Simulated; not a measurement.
## Energy ranking of Zr2Se structures

The calculation used an electronic-structure code, DFT PBE, scalar-relativistic, plane waves, PAW. All cells share a 420 eV cutoff and Γ-centred k meshes spaced at most 0.3 Å⁻¹ (0.19 for metals, 2π included).

Temperature and zero-point effects are left out. The comparison covers the computed candidates alone. For metals, differences of a few meV/atom aren't resolved. No run is spin-polarised.

```csv
#,started from,space group,atoms,V (Å³/atom),ΔE (meV/atom),gap on mesh (eV),rattle test
1,database cell,Pnnm (No. 58),36,20.3,0,0.00,-
2,"anti-CaC2 type, changed",I4/mmm (No. 139),3,21.0,312,0.00,returns
3,"anti-tetragonal zirconia type, changed",Fm-3m (No. 225),3,21.9,484,0.00,-
```

The lowest structure: Space group Pnnm (No. 58), orthorhombic, a = 12.699 Å, b = 15.861 Å, c = 3.633 Å. Zr on Wyckoff site g (4 atoms of the primitive cell) has 4 Se at 2.76–2.79 Å and 2 Zr at 3.17 Å (next Zr at 3.24 Å); around Zr on Wyckoff site g (4 atoms of the primitive cell) lie 4 Se at 2.77 Å; Zr on Wyckoff site g (4 atoms of the primitive cell) has 3 Se at 2.75–2.87 Å and 2 Zr at 3.11 Å (next Zr at 3.19 Å); around Zr on Wyckoff site g (4 atoms of the primitive cell) lie 3 Se at 2.81–2.97 Å, 8 Zr at 3.16–3.24 Å and 3 Zr at 3.59–3.63 Å; around Zr on Wyckoff site g (4 atoms of the primitive cell) lie 5 Se at 2.74–2.77 Å. Its energy against the elements is -0.95 eV/atom. The zero of energy is the lowest elemental structures computed at the same level; no fitted shifts are applied.

Space group Pnnm (No. 58). a = 12.699 Å, b = 15.861 Å, c = 3.633 Å, α = 90.00°, β = 90.00°, γ = 90.00°
```tsv
atom	site	symmetry	x	y	z
Zr	4g	..m	0.8502	0.9764	0.0000
Zr	4g	..m	0.9226	0.7472	0.0000
Zr	4g	..m	0.4163	0.9195	0.0000
Zr	4g	..m	0.5322	0.6100	0.0000
Zr	4g	..m	0.1991	0.7965	0.0000
Zr	4g	..m	0.1226	0.5759	0.0000
Se	4g	..m	0.5788	0.7934	0.0000
Se	4g	..m	0.7540	0.5804	0.0000
Se	4g	..m	0.3169	0.6516	0.0000
```

The second: Space group I4/mmm (No. 139), tetragonal, a = 3.353 Å, c = 11.202 Å. Zr has 4 Se at 2.89 Å and 9 Zr at 3.30–3.35 Å; Se is coordinated by 8 Zr at 2.89 Å and 4 Se at 3.35 Å.

Run times: 7 of the runs behind this (inputs of 2 to 36 atoms) needed 9.8 s to 18 min of wall time each (median 69 s), on 1 to 8 threads of Arm Neoverse V1 or Intel Xeon Platinum 8375C (Ice Lake), where recorded. Launch command of the longest: `dft run input.yaml --threads 8 --pin off --max-ram 20480MiB --backend cpu --events-out ev --progress --plain --runs-dir out`. Some hosts were shared, so the times are rough. The program was a development build.
